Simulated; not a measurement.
## Equation of state of ZrPbO3 under PBEsol

```cif
data_structure
_symmetry_space_group_name_H-M 'Pm-3m'
_symmetry_Int_Tables_number 221
_cell_length_a 4.2089
_cell_length_b 4.2089
_cell_length_c 4.2089
_cell_angle_alpha 90.000
_cell_angle_beta 90.000
_cell_angle_gamma 90.000
_cell_volume 74.56
loop_
_atom_site_label
_atom_site_type_symbol
_atom_site_symmetry_multiplicity
_atom_site_Wyckoff_symbol
_atom_site_fract_x
_atom_site_fract_y
_atom_site_fract_z
_atom_site_occupancy
Pb1 Pb 1 b 0.50000 0.50000 0.50000 1
Zr1 Zr 1 a 0.00000 0.00000 0.00000 1
O1 O 3 d 0.00000 0.50000 0.00000 1
```

The cell is a database's computed one, not the measured one.

The cell was scaled at fixed shape and fractions and run with an electronic-structure code, all-electron LAPW, scalar-relativistic; PBEsol, k mesh 6 × 6 × 6 on the cell of 5 atoms, fermi-dirac occupations of 0.05 eV, no spin polarisation, no spin-orbit coupling. Energies are those that the program minimises, any entropy of the smearing included.

| V (Å³/atom) | energy over the lowest row (meV/atom) |
| --- | --- |
| 14.0176 | 0.82 |
| 14.3159 | 0.00 |
| 14.6141 | 5.53 |
| 14.9123 | 16.73 |
| 15.2106 | ? |
| 15.5088 | 53.77 |
| 15.8071 | 78.58 |

Problem. Fit the third-order Birch-Murnaghan form, give V0, B0 and B′, and predict the energy left open.

Solution. With y = (V0/V)^(2/3), E = E0 + (9 V0 B0/16) [(y - 1)³ B′ + (y - 1)² (6 - 4y)]. Least squares through the rows shown give V0 = 14.2020 Å³/atom, E0 = -0.48 meV, B0 = 169.6 GPa (1 eV/Å³ = 160.218 GPa) and B′ = 4.44, with a largest miss of 0.00 meV. At V = 15.2106 the form with these constants gives 33.00 meV; the run gave 32.99 meV an atom.

The PBEsol minimum, at 14.2020 Å³/atom, lies well below the volume of the supplied cell, 14.9123 Å³/atom. That cell probably came from a functional such as PBE, which tends to overestimate the volumes of oxides, whereas PBEsol favours denser packing. The bulk modulus of 169.6 GPa reflects the straight Zr-O-Zr links of the cubic perovskite. Symmetry fixes every atom, so a volume change must alter the Zr-O bonds directly, against their ionic and Zr 4d-O 2p covalent bonding and the short-range repulsion between closed shells. The positive B′ expresses the stiffening as that repulsion grows.

The close prediction of the omitted energy confirms a smooth interpolation, but only one row lies on the compressed side of the minimum, so B′ rests mostly on the expanded branch. Nor does the curve describe the antiferroelectric ground state of PbZrO3, where octahedral tilts and off-centre Pb, driven by its 6s lone pair, offer other ways to take up strain and would probably change the compressibility.

Cost: the PBEsol equation of state behind this (5 atoms in its input) needed 76 s of wall time on 4 threads of Arm Neoverse V1. The host was shared, and the program was a development build.
